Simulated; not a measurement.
HfIr$_{3}$: sound and stiffness along [100], [110] and [111]

These are results of DFT PBEsol, scalar-relativistic, plane waves, PAW, not measurements. Plane waves to 420 eV; Γ-centred k mesh 12×12×12; Fermi-Dirac smearing of 0.15 eV. No spin polarisation.

Relaxed structure:
```cif
data_structure
_symmetry_space_group_name_H-M 'P 1'
_symmetry_Int_Tables_number 1
_cell_length_a 3.9253
_cell_length_b 3.9253
_cell_length_c 3.9253
_cell_angle_alpha 90.000
_cell_angle_beta 90.000
_cell_angle_gamma 90.000
_cell_volume 60.48
loop_
_atom_site_label
_atom_site_type_symbol
_atom_site_fract_x
_atom_site_fract_y
_atom_site_fract_z
_atom_site_occupancy
Hf1 Hf 0.00000 0.00000 0.00000 1
Ir1 Ir 0.00000 0.50000 0.50000 1
Ir2 Ir 0.50000 0.00000 0.50000 1
Ir3 Ir 0.50000 0.50000 0.00000 1
```

In a metal, frequencies and elastic constants depend on the k mesh and the smearing, soft modes and shear constants most. Spin–orbit coupling is left out, which can shift energies with elements as heavy as these.

With ions relaxed, on the cubic axes: C11 = 454.1, C12 = 228.9, C44 = 225.0 GPa. The density is 20.732 g/cm³.

**Question.** Is the crystal stable against strain, and how anisotropic is it?

**Answer.** Born's conditions hold: C11 + 2C12 = 912.0, C11 − C12 = 225.2 and C44 = 225.0 GPa are all positive. B = (C11 + 2C12)/3 = 304.0 GPa. The two shear moduli are C44 and C′ = (C11 − C12)/2 = 112.6 GPa, so Zener's ratio is A = C44/C′ = 2.00: the tetragonal shear C′ is the soft one, as in many fcc and bcc metals and zincblende crystals. The Cauchy pressure C12 − C44 is 4.0 GPa; it would vanish for pair forces between atoms on inversion centres at zero pressure, and here it is small.

**Question.** Give the sound speeds along the three symmetry directions.

**Answer.** The Christoffel equation gives ρv² for each branch:
```tsv
direction	branch	ρv²	GPa	v (m/s)
[100]	L	C11	454.1	4680
[100]	T (×2)	C44	225.0	3294
[110]	L	(C11 + C12 + 2C44)/2	566.5	5227
[110]	T, u ∥ [001]	C44	225.0	3294
[110]	T, u ∥ [1-10]	(C11 − C12)/2	112.6	2330
[111]	L	(C11 + 2C12 + 4C44)/3	604.0	5397
[111]	T (×2)	(C11 − C12 + C44)/3	150.0	2690
```

**Question.** How does Young's modulus depend on direction?

**Answer.** Inverting gives S11 = 3.326, S12 = -1.115, S44 = 4.445 TPa⁻¹. Along a unit vector (l, m, n), 1/E = S11 − 2(S11 − S12 − S44/2)(l²m² + m²n² + n²l²), where the last bracket is 0, 1/4 and 1/3 for [100], [110] and [111]: E = 301, 451 and 541 GPa. With A > 1 the body diagonal is stiffest. For a film on (001), the biaxial modulus is C11 + C12 − 2C12²/C11 = 452 GPa and the normal strain is −2C12/C11 = -1.01 times the in-plane one.

Wall time of the runs: PBEsol elastic-constant run (4 atoms), 3.4 min; PBEsol phonon run, 14 min. They ran on one thread of Arm Neoverse V1. Launch command: `dft run input.yaml --threads 1 --pin off --max-ram 3072MiB --backend cpu --events-out ev --progress --plain --runs-dir out`. Each time covers all that its run computed. The hosts were shared with other jobs. The program was a development build.
